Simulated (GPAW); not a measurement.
Crystal: CSO.

```
CELL_PARAMETERS angstrom
3.29399 1.90179 2.02352
-3.29399 1.90179 2.02352
0.00000 -3.80357 2.02352
ATOMIC_POSITIONS crystal
S 0.54100 0.54100 0.54100
O 0.99149 0.99149 0.99149
C 0.79770 0.79770 0.79770
```

The cell comes from a database or a generator and needn't be the stable form of this composition.

Base run:

- Program: GPAW 26.7.0
- Functional: PBEsol
- Potentials or basis: PAW data sets generated in the run's folder for this functional
- Cutoff: 800 eV
- Basis: pw
- k mesh: 5 × 5 × 5
- Occupations: fermi-dirac, width 0.05 eV
- Spin: no spin polarisation

Its results: band gap on the k mesh 4.95 eV, indirect (least direct gap 5.07 eV); pressure -0.5 GPa; largest force 0.865 eV/Å.

Question: The run is repeated on the same cell with these changes: functional from PBEsol to LDA; potentials or basis from PAW data sets generated in the run's folder for this functional to the program's PAW data sets (release 1.2.1) made for this functional. What comes out?

Answer: Band gap on the k mesh 4.83 eV, indirect (least direct gap 4.96 eV); pressure -2.2 GPa; largest force 1.174 eV/Å.

Caveats: forces of over 1 eV/Å show positions far from the minimum, so gaps and moduli don't describe the material at rest (some runs).

A k mesh can miss the band edges.

Not every run made on this cell is shown here.

Wall time of the runs with 3 atoms in the input: LDA band structure, 81 s; PBEsol band structure, 84 s. They ran on one thread of AMD EPYC 7B13 (Zen 3). The times give a sense of scale, and aren't a controlled comparison. The hosts were shared with other jobs, which can slow a run.
